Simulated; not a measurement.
**InP: the effect of functional**

InP:

```
CELL_PARAMETERS angstrom
0.00000 2.75025 2.75025
2.75025 0.00000 2.75025
2.75025 2.75025 0.00000
ATOMIC_POSITIONS crystal
In 0.00000 0.00000 0.00000
P 0.50000 0.50000 0.50000
```

Measurements of this composition are mostly on another form, of space group No. 216.

The cell isn't the ideal one: volume scaled by 0.98.

Alike in all runs:

```yaml
Program: an electronic-structure code
Task: single point
Potentials_or_basis: all-electron LAPW, scalar-relativistic
Basis_error_allowed: 0.001 eV/atom
k_mesh: 8 × 8 × 8
Occupations: fermi-dirac, width 0.05 eV
Spin: no spin polarisation
```

Q: One run gave: pressure -3.7 GPa. Which functional did it use?
A. r2SCAN
B. PBEsol
C. LDA

A: C.

```csv
functional,cutoff,pressure (GPa)
LDA,199 eV (chosen from the basis error),-3.7
PBEsol,199 eV (chosen from the basis error),-1.9
r2SCAN,198 eV (chosen from the basis error),-0.4
```

Wall times with 2 atoms in the input: LDA single point, 8.3 s; PBEsol single point, 10 s; r2SCAN single point, 12 s. They ran on one thread of AMD EPYC 7R43 (Zen 3). This isn't a like-for-like benchmark. The hosts were shared with other jobs. The program was a development build.
